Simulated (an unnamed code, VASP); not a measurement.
## BeTe: VASP beside the unnamed code

File INCAR:

```
SYSTEM = BeTe
PREC = Accurate
ENCUT = 600
EDIFF = 1E-7
ISMEAR = 0
SIGMA = 0.01
LREAL = .FALSE.
LASPH = .TRUE.
NELM = 80
ALGO = Fast
ISIF = 3
LWAVE = .FALSE.
LCHARG = .FALSE.
GGA = PE
IBRION = 2
NSW = 80
EDIFFG = -0.001
```

Contents of KPOINTS:

```
Automatic mesh
0
G
  8 8 8
  0 0 0
```

File POSCAR:

```
BeTe
1.0
    0.0000000000      2.8318743937      2.8318743937
    2.8318743937      0.0000000000      2.8318743937
    2.8318743937      2.8318743937      0.0000000000
Be Te
1 1
Direct
    0.0000000000      0.0000000000      0.0000000000
    0.2500000000      0.2500000000      0.2500000000
```

Input for the unnamed code:

```yaml
crystal:
  lattice:
    - [0.0, 2.831874395, 2.831874395]
    - [2.831874395, 0.0, 2.831874395]
    - [2.831874395, 2.831874395, 0.0]
  atoms:
    - { symbol: Be, position: [0.0, 0.0, 0.0] }
    - { symbol: Te, position: [0.25, 0.25, 0.25] }
basis:
  ecutwfc: 420
kpoints:
  mp_grid: { grid: [8, 8, 8] }
hamiltonian:
  xc: pbe
scf:
  occupations: { method: fixed }
output:
  forces: true
  stress: true
  eigenvalues: true
relax:
  adjacent_minimum: "off"
  f_tol: 0.001
  max_steps: 60
  cell: { stress_tol: 0.01 }
```

Alike in both runs: task relaxation of cell and atoms; functional PBE; k mesh 8 × 8 × 8; no spin polarisation.

|  | VASP | unnamed code |
| --- | --- | --- |
| version | VASP 6.6.1 | unnamed code |
| potentials or method | VASP PAW PBE potentials, release 64 (Be, Te) | scalar-relativistic, plane waves, PAW |
| plane-wave cutoff (eV) | 600 | 420 |
| occupations | gaussian, width 0.01 eV | fixed |
| valence electrons in the cell | 8 | 18 |

|  | VASP | unnamed code | unnamed code less VASP |
| --- | --- | --- | --- |
| gap on the k mesh at the Fermi level, each at its own relaxed structure (eV) | 2.02 | 2.03 | +0.008 |
| relaxed volume (Å³/atom) | 22.76 | 22.71 | -0.054 |
| relaxed cell length with the largest relative difference (Å) | 4.008 | 4.005 | -0.0031 |

The two sets of potentials don't hold the same shells in valence.

Caveats: spin-orbit coupling is left out, which moves the levels of the heavy elements. A k mesh can miss the band edges.
